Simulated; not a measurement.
A 12-atom cell of SiO2 (I4/mmm) from a materials database, relaxed with r2SCAN in a plane-wave code: it is tetragonal, I4/mmm (No. 139); a = 8.939 Å, c = 5.231 Å in the conventional setting, 17.42 Å³ an atom. Si is surrounded by 4 O at 1.60–1.61 Å; O is surrounded by 2 Si at 1.60 Å; O is surrounded by 2 Si at 1.61 Å. The primitive cell holds 12 atoms in 208.99 Å³. The values are computed, spin-unpolarised, and not measurements.

Computed values: HSE06 (4×4×4) gives a least gap of 7.14 eV, with the direct gap within 0.05 eV of it. r2SCAN's ε∞ is 1.97.

**What is the density?** The cell holds 4 Si, 8 O: M = 4×28.085 + 8×15.999 = 240.33 u in V = 208.99 Å³. ρ = 1.66054 × M/V = 1.66054 × 240.33/208.99 = 1.910 g/cm³, for the static r2SCAN lattice.

**At what wavelength does absorption set in by HSE06, excitons left aside?** λ = 1239.84 eV nm/E: 174 nm for the least gap. That lies in the ultraviolet, so by this gap the crystal is transparent to visible light.

**What refractive index and reflectivity at normal incidence follow, below the gap and above the phonons?** n = √1.97 = 1.404; R = ((n − 1)/(n + 1))² = (0.404/2.404)² = 2.8 % a face.

For a response run the program warns that the ground state's bands aren't all converged, so ε∞ carries an extra error.

Cost: 5 timed runs behind this (inputs of 12 atoms) needed 2.7 to 60 s of wall time each (median 12 s), on one NVIDIA H100 GPU, with 2 threads of AMD EPYC 7R13 (Zen 3). For example: r2SCAN relaxation, 12 s; HSE06 single point, 51 s. Each time covers all that its run computed. The hosts were shared, so the times are rough. The program was a development build.
